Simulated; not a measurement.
# NiS (P6_3/mmc): further runs

Aim: see how the results for NiS move with the level of theory and the settings. Levels: PBEsol, PBE. Tasks: phonons, band structure.

All numbers are computed with an electronic-structure code; they aren't measurements. Logs are shortened: lines on timing, memory, paths and dates and some standing lists are left out, and cuts for length are marked.

### 1 Starting point

It takes space group P6_3/mmc (No. 194, hexagonal). Conventional cell: a = 3.425 Å, b = 3.425 Å, c = 5.340 Å, α = 90.00°, β = 90.00°, γ = 120.00°. Ni (site symmetry -3m) is surrounded by 6 S at 2.39 Å and 2 Ni at 2.67 Å. S (site symmetry -6m2) has 6 Ni at 2.39 Å as nearest neighbours.

### 2 Phonons, PBEsol, collinear spin, ferromagnetic start

File input.yaml:

```yaml
crystal:
  lattice:
    - [3.425, 0.0, 0.0]
    - [-1.7125, 2.966137008, 0.0]
    - [0.0, 0.0, 5.34]
  atoms:
    - { symbol: Ni, position: [0.0, 0.0, 0.5], spin: 1.0 }
    - { symbol: Ni, position: [0.0, 0.0, 0.0], spin: 1.0 }
    - { symbol: S, position: [0.6666666667, 0.3333333333, 0.75] }
    - { symbol: S, position: [0.3333333333, 0.6666666667, 0.25] }
hamiltonian:
  xc: pbesol
  pseudopotentials: { kind: paw }
magnetization:
  spin_polarized: true
kpoints:
  mp_grid: { grid: [7, 7, 4] }
scf:
  occupations: { method: fermi_dirac, width: 0.05 }
phonons:
  method: dfpt
```

Potentials or basis: built-in PAW.

Run with:

```bash
$ dft run input.yaml --threads 2 --pin off --max-ram 5632MiB --backend cpu --events-out ev --progress --plain --runs-dir out
```

Log:

```text
Warning: RAYON_NUM_THREADS=2 ignored (pool sized by the plan → 2); use --threads N
Engine: dft, x86_64-unknown-linux-gnu
Pseudopotentials: kind: paw
Pseudopotential: Ni, paw, valence charge 18, recommended cutoff 420 eV (normal), Ni.paw
Pseudopotential: S, paw, valence charge 6, recommended cutoff 420 eV (normal), S.paw
Functional definition: PBEsol
  exchange = pbesol_x
  correlation = pbesol_c
Crystal: 4 atoms, lattice volume = 54.249 Å³
Basis set: ecut = 420 eV, 1085 PW (Γ), exchange–correlation on 48×48×72 points (8 copies of the dense FFT grid, shifted against one another)
Bands: 30, of which v1, the nominal top of the filled ones, is band 24 counted from 1 (23 counted from 0)
Symmetry: 24 space group operations
Space group: P63/mmc (ITA 194), of the structure as read, at distance tolerance 3.8e-5 Å
Magnetic group: BNS 194.263 (UNI 1493), of the structure as read, at distance tolerance 3.8e-5 Å
k-points: 24 of 196
Non-local potential: Ni, projectors of the file, l = 0: 3, l = 1: 2, l = 2: 3, l = 3: 1
Non-local potential: S, projectors of the file, l = 0: 2, l = 1: 2, l = 2: 2
PAW form: soft (Blöchl's): semilocal exchange-correlation on the pseudo side does not see the compensation charge
PAW frozen core: Ni, regenerated for the run's functional, and the local potential with it (the file was generated under x = pbe(κ = 0.804, μ = 0.2195149727645171), c = pbe(β = 0.06672455060314922))
PAW frozen core: S, regenerated for the run's functional, and the local potential with it (the file was generated under x = pbe(κ = 0.804, μ = 0.2195149727645171), c = pbe(β = 0.06672455060314922))
PAW one-centre angular grid: Ni, 590 points (default); XC on 64 Gauss nodes
PAW one-centre angular grid: S, 110 points (default); XC on 64 Gauss nodes
Initial density: superposition of atomic densities (chi_scale 0.1, normalization cell)
Starting moments: Σ|m| = 2 μB on 2 of 4 sites
Initial wavefunctions: pseudopotential atomic-orbital guess
Functional: x = pbesol(κ = 0.804, μ = 0.12345679012345678), c = pbesol(β = 0.046)
SCF 1 converged in 14 iterations: F = -13381.133292 eV  dr2 = 1.31e-11
Bands: 29, of which v1, the nominal top of the filled ones, is band 24 counted from 1 (23 counted from 0)
k-points: 60 of 196 (irreducible under 2 space group operations, time reversal used)
Initial density: read from a saved state, or passed on in memory by an earlier SCF of this step, an earlier step, the calling program or the single point that the run made first
Stability of the state it starts from, as read at its close in the collinear treatment: not read negative (Ritz values of 1 − χ₀K, real part plus size of imaginary part, from 0.64 to 0.65, by its mixing steps under the symmetry group of the SCF that read it); its run was given moments
iter 1 solved again at ethr=1.44e-7 eV; its pass at ethr=3.10e-3 eV (dr2=6.90e-5 eV) is discarded
SCF iter   1: F=—  HF=-13381.133290 eV  |F-HF|=—  |Δ(HF+E_count)|=         —  Δρ=4.70e-7 (↑4.70e-7 ↓4.70e-7)  dr2=2.75e-10  dr2_m=0.00e0  M=0.000 μB ∫|m|=0.000 μB  β_m=0.30  ethr=1.44e-7  ⟨swp⟩=3.0  Hψ=11845  notcnv=0
eigensolver tolerance schedule: the retry pair's looser diagonalisation over-reported the residual by 250745.48 of it (diagonalisation noise at an unbounded share of the residual, at the tolerance the schedule requests for it); recorded, not acted on — ethr = c·dr2/N_el stays at c = 1.0e-1
preconditioner: auto → Kerker (q_TF=auto, 2.673 Å⁻¹)  [metal: Δε(μ)=0.135 eV  Ē_g=7.942 eV  σ=0.050 eV  W_gap=0.45  n_scr=22 (ndim 8)  ℏωp=28.5 eV  f_vac=0.000  D(μ)=2.91/eV (n_scr^D=22)]
spin=Collinear: Kerker preconditioning applied to the charge; magnetization (m = ρ↑ − ρ↓) channel mixes plain (no charge-response kernel on spin).
SCF iter   2: F=—  HF=-13381.133292 eV  |F-HF|=—  |Δ(HF+E_count)|=   2.03e-6  Δρ=5.46e-7 (↑5.46e-7 ↓5.46e-7)  dr2=3.88e-10  dr2_m=0.00e0  M=0.000 μB ∫|m|=0.000 μB  β_m=0.30  ethr=1.00e-12  ⟨swp⟩=3.4  Hψ=4698  notcnv=0
SCF iter   3: F=—  HF=-13381.133292 eV  |F-HF|=—  |Δ(HF+E_count)|=  5.64e-11  Δρ=2.13e-7 (↑2.13e-7 ↓2.13e-7)  dr2=5.33e-11  dr2_m=0.00e0  M=0.000 μB ∫|m|=0.000 μB  β_m=0.48  ethr=1.00e-12  ⟨swp⟩=1.0  Hψ=1740  notcnv=0
SCF iter   4: F=-13381.133292 eV  HF=-13381.133292 eV  |F-HF|=3.64e-12  |Δ(HF+E_count)|=  7.28e-12  Δρ=2.68e-8 (↑2.68e-8 ↓2.68e-8)  dr2=1.21e-12  dr2_m=0.00e0  M=0.000 μB ∫|m|=0.000 μB  ethr=1.00e-12  ⟨swp⟩=4.0  Hψ=7976  notcnv=0
SCF 2 converged in 4 iterations: F = -13381.133292 eV  dr2 = 1.21e-12
DFPT response loops at Γ: preconditioner auto → Kerker (q_TF=auto, 2.673 Å⁻¹) (partly filled bands, converged f_vac=0.000); β = 1.00, the filter's whole step (`scf.mixing.beta` (0.30) is not read by the response loops under this deck's `scf.mixing.preconditioner`; to damp them name `kerker` or `kerker_dos`, under which they read `scf.mixing.beta`, and type it under 1.00, their step now; both keys bind the ground state too); Broyden in place of MSR1
SCF converged after 4 iterations
Magnetization: 0.0000 μB (24.0000 up, 24.0000 down)
Absolute magnetization: 0.0000 μB (∫|ρ↑−ρ↓|)
Spin contamination: 0.0000 ħ² per cell (⟨S²⟩ above its minimum at these occupations)
Per-site moments (μB) at R_I (Å): [(0.0, 0.9841763609148467), (0.0, 0.9841763609148467), (0.0, 0.9841763609148467), (0.0, 0.9841763609148467)]
Free energy (F): -13381.133292 eV
Harris-Foulkes:  -13381.133292 eV  (|F-HF|=3.64e-12)
Internal energy: -13381.109439 eV  (E = F + TS)
E sigma→0 (E₀):  -13381.121365 eV
Entropy (-TS):   -0.023853 eV (-5.963 meV/atom)
Fermi energy:    12.820822 eV
--- Per-component energies (eV) ---
  E_band       = -697.878573
  E_kinetic    = 778.895897
  E_local      = -8976.031227  (includes V_loc(G=0)·N_el)
  E_nonlocal   = 1342.832239
  E_hartree    = 3810.848955
  E_xc         = -359.696617
  E_vxc        = -391.569785  (∫ρ·V_xc dr)
  E_paw        = -4367.451034  (= ΣΔE_a)
  E_vpaw       = -1073.704473  (= ΣTr[D̂ρ^β])
  E_aug_tail   = 0.000898  (compensation charges beyond the density's cutoff)
  E_ewald      = -5611.027025
  E_core_change = 0.518476  (= ΣΔE_core)
  E_smearing   = -0.023853  (= −TS)
  E_closure    = 0.000000  (closes the sum)
  Σ components = -13381.133292   (vs F -13381.133292, Δ=0.00e0)
--- Band table (eV; the first three rows and the last of 120) ---
  k-point 0 ↑: bands = ["-90.1645", "-90.1601", "-50.7711", "-50.7179", "-50.7179", "-50.7153", "-50.7128", "-50.7128", "-2.8705", "-0.5835", "5.1041", "8.1370", "8.1370", "9.7412", "10.4480", "10.4480", "10.5757", "10.5757", "11.3400", "11.3400", "11.4205", "11.4205", "11.9573", "12.4569", "14.4151", "14.4151", "16.4581", "17.1097", "19.5573"]
  k-point 1 ↑: bands = ["-90.1639", "-90.1607", "-50.7630", "-50.7235", "-50.7171", "-50.7171", "-50.7135", "-50.7135", "-2.6319", "-1.0789", "5.9705", "8.3332", "8.3332", "9.4995", "9.7836", "9.7836", "10.5593", "10.5593", "11.1540", "11.1540", "11.2427", "12.0517", "12.3595", "12.3595", "14.1747", "14.1747", "17.0056", "17.9739", "19.6778"]
  k-point 2 ↑: bands = ["-90.1623", "-90.1623", "-50.7433", "-50.7433", "-50.7153", "-50.7153", "-50.7153", "-50.7153", "-1.9647", "-1.9647", "7.8633", "7.8633", "8.9039", "8.9039", "8.9039", "8.9039", "10.8434", "10.8434", "10.8434", "10.8434", "11.3333", "11.3333", "13.4494", "13.4494", "13.4494", "13.4494", "18.1046", "18.1046", "20.2344"]
  k-point 59 ↓: bands = ["-90.1637", "-90.1606", "-50.7625", "-50.7232", "-50.7201", "-50.7183", "-50.7163", "-50.7146", "-1.2346", "-0.4824", "6.0144", "6.4878", "7.8405", "8.2031", "8.4478", "8.7550", "10.3766", "10.8558", "11.0881", "11.2832", "11.3323", "11.7338", "11.8202", "12.5754", "12.9606", "13.8896", "17.1328", "18.4897", "18.9091"]
--- Phonons (Γ-DFPT): 4 representative perturbations + reference, on 60 of 196 k-points (Σ response iterations 13) ---
  k mesh reduced under 2 symmetry operations, with k and −k counted as one. Each operation leaves every solved perturbation unchanged. A smaller set is not used because it would not reduce the number of displacements times k-points to solve
  ASR residual: 4.288e-4 → 0.000e0 eV/Å²; symmetrization residual: 4.761e-6 eV/Å²
  ASR residual per site (eV/Å²): 4.29e-4 4.29e-4 1.18e-4 1.18e-4
  Γ frequencies (cm⁻¹): 0.00 0.00 0.00 90.25 90.25 169.09 196.25 196.25 196.64 208.95 208.95 247.24
  non-analytic LO–TO correction: not included (Born effective charges unavailable; polar crystals: no LO–TO splitting at Γ)
```

Run time: 90 s. Hardware: 2 threads of Intel Xeon at 2.50GHz (Skylake/Cascade Lake), shared host; peak memory 0.85 GiB.

Results:

* Free energy: -13381.1333 eV
* Band gap on the k mesh: none (metal or under the smearing width)
* Net moment: 0.00 μB per cell
* Absolute moment: 0.00 μB per cell
* Highest phonon frequency at Γ: 247 cm⁻¹

Phonon frequencies in cm⁻¹ (negative: imaginary):
```csv
q point,frequencies
"(0.000, 0.000, 0.000)",0 0 0 90 90 169 196 196 197 209 209 247
```

Caveat: the PAW data sets come from PBE, with cores solved anew for the run's functional, which leaves a small shift of forces and pressure. With open d or f shells a metallic result of PBEsol can be an artefact of self-interaction; +U or a hybrid may open a gap.

### 3 Band structure, PBE, collinear spin, ferromagnetic start

input.yaml: that of step 2 with these lines changed.

```diff
@@ -11,3 +11,3 @@
 hamiltonian:
-  xc: pbesol
+  xc: pbe
   pseudopotentials: { kind: paw }
@@ -16,6 +16,16 @@
 kpoints:
-  mp_grid: { grid: [7, 7, 4] }
+  mp_grid: { grid: [9, 9, 5] }
+  band_path:
+    path:
+      - [[0.0, 0.0, 0.0], [0.5, 0.0, 0.0], [0.3333333333, 0.3333333333, 0.0], [0.0, 0.0, 0.0], [0.0, 0.0, 0.5], [0.5, 0.0, 0.5], [0.3333333333, 0.3333333333, 0.5], [0.0, 0.0, 0.5]]
+      - [[0.5, 0.0, 0.5], [0.5, 0.0, 0.0]]
+      - [[0.3333333333, 0.3333333333, 0.0], [0.3333333333, 0.3333333333, 0.5]]
+    npoints: 14
 scf:
   occupations: { method: fermi_dirac, width: 0.05 }
-phonons:
-  method: dfpt
+  n_extra_bands: 10
+output:
+  forces: true
+  stress: true
+  eigenvalues: true
+  fatbands: false
```

Potentials or basis: built-in PAW.

Run with:

```bash
$ dft run input.yaml --threads 2 --pin off --max-ram 5632MiB --backend cpu --events-out ev --progress --plain --runs-dir out
```

Wall time 23 s (2 threads of Intel Xeon at 2.50GHz (Skylake/Cascade Lake), shared host); peak memory 0.47 GiB.

It converged, with:

* Free energy: -13484.6541 eV
* Pressure: -1.7 GPa
* Band gap on the k mesh: none (metal or under the smearing width)
* Net moment: 0.00 μB per cell
* Absolute moment: 0.00 μB per cell

Stress tensor (GPa, compression positive):
```
-0.41  0.00  0.00
 0.00 -0.41  0.00
 0.00  0.00 -4.16
```

Levels at the corners of the path, in eV from the Fermi level:
Spin up:
```tsv
point	band 20	band 21	band 22	band 23	band 24	band 25	band 26	band 27	band 28	band 29
Γ	-1.58	-1.46	-1.46	-0.97	-0.45	1.52	1.52	3.68	4.30	6.73
M	-1.70	-1.66	-1.41	-1.23	-0.72	0.61	1.58	4.54	4.81	4.85
K	-1.62	-1.62	-1.36	-0.67	-0.67	-0.18	-0.18	2.77	7.61	8.51
Γ	-1.58	-1.46	-1.46	-0.97	-0.45	1.52	1.52	3.68	4.30	6.73
A	-2.04	-1.55	-1.55	0.56	0.56	0.56	0.56	5.30	5.30	7.40
L	-1.60	-1.47	-1.47	-0.33	-0.33	0.39	0.39	3.48	3.48	6.47
H	-1.81	-1.35	-1.35	-1.19	-1.19	1.31	1.31	5.46	5.46	6.02
A	-2.04	-1.55	-1.55	0.56	0.56	0.56	0.56	5.30	5.30	7.40
L	-1.60	-1.47	-1.47	-0.33	-0.33	0.39	0.39	3.48	3.48	6.47
M	-1.70	-1.66	-1.41	-1.23	-0.72	0.61	1.58	4.54	4.81	4.85
K	-1.62	-1.62	-1.36	-0.67	-0.67	-0.18	-0.18	2.77	7.61	8.51
H	-1.81	-1.35	-1.35	-1.19	-1.19	1.31	1.31	5.46	5.46	6.02
```
Spin down:
```
point  band 22  band 23  band 24  band 25  band 26  band 27
    Γ    -1.46    -0.97    -0.45     1.52     1.52     3.68
    M    -1.41    -1.23    -0.72     0.61     1.58     4.54
    K    -1.36    -0.67    -0.67    -0.18    -0.18     2.77
    Γ    -1.46    -0.97    -0.45     1.52     1.52     3.68
    A    -1.55     0.56     0.56     0.56     0.56     5.30
    L    -1.47    -0.33    -0.33     0.39     0.39     3.48
    H    -1.35    -1.19    -1.19     1.31     1.31     5.46
    A    -1.55     0.56     0.56     0.56     0.56     5.30
    L    -1.47    -0.33    -0.33     0.39     0.39     3.48
    M    -1.41    -1.23    -0.72     0.61     1.58     4.54
    K    -1.36    -0.67    -0.67    -0.18    -0.18     2.77
    H    -1.35    -1.19    -1.19     1.31     1.31     5.46
```

Caveat: the starting moments weren't kept. With open d or f shells a metallic result of PBE can be an artefact of self-interaction; +U or a hybrid may open a gap.
